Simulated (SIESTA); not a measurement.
Crystal: Ac.

```xyz
1
Lattice="0.0000 2.6555 2.6555 2.6555 0.0000 2.6555 2.6555 2.6555 0.0000" Properties=species:S:1:pos:R:3 pbc="T T T"
Ac    0.0000    0.0000    0.0000
```

* Program: SIESTA 5.4.2
* Task: relaxation of cell and atoms
* Functional: vdW-DF2
* Potentials or basis: unnamed-code NC actinides (PBE files)
* Basis: DZP (energy shift 0.003 Ry; two zetas on semicore shells)
* Grid cutoff: 800 Ry
* Energy shift: 0.003 Ry
* k mesh: 9 × 9 × 9
* Occupations: fermi-dirac, width 0.05 eV
* Spin: no spin polarisation

At the start: pressure 20.9 GPa; volume 37.45 Å³/atom.

Q: How do energy, volume and symmetry change on relaxing?

A: Over 7 steps the energy falls by 489.9 meV/atom and the volume is 53.50 Å³/atom (+42.9 %); space group Fm-3m (No. 225, to 0.05 Å).

The path:
```tsv
step	energy change (eV)	largest force (eV/Å)	pressure (GPa)	volume (Å³)
1	0.0000	0.0000	20.93	37.45
2	-0.4388	0.0000	5.46	46.19
3	-0.4888	0.0000	2.75	51.01
4	-0.4715	0.0000	-1.09	57.82
5	-0.4845	0.0000	-0.60	55.61
6	-0.4900	0.0000	0.07	53.27
7	-0.4899	0.0000	0.00	53.50
```

Final structure:
```
CELL_PARAMETERS angstrom
-0.00002 2.99076 2.99076
2.99076 -0.00002 2.99076
2.99076 2.99076 -0.00002
ATOMIC_POSITIONS crystal
Ac 0.00000 0.00000 0.00000
```

Caveat: short orbitals over semicore shells can move pressures by several GPa; the volume moved by over 15 %; the potentials were made for another functional, which shifts forces and pressure; the basis of atomic orbitals isn't converged, which shifts pressures, moduli and gaps.

The vdW-DF2 cell relaxation behind this took 6.5 min (wall time) on one thread of Arm Neoverse V2. The host was shared with other jobs.
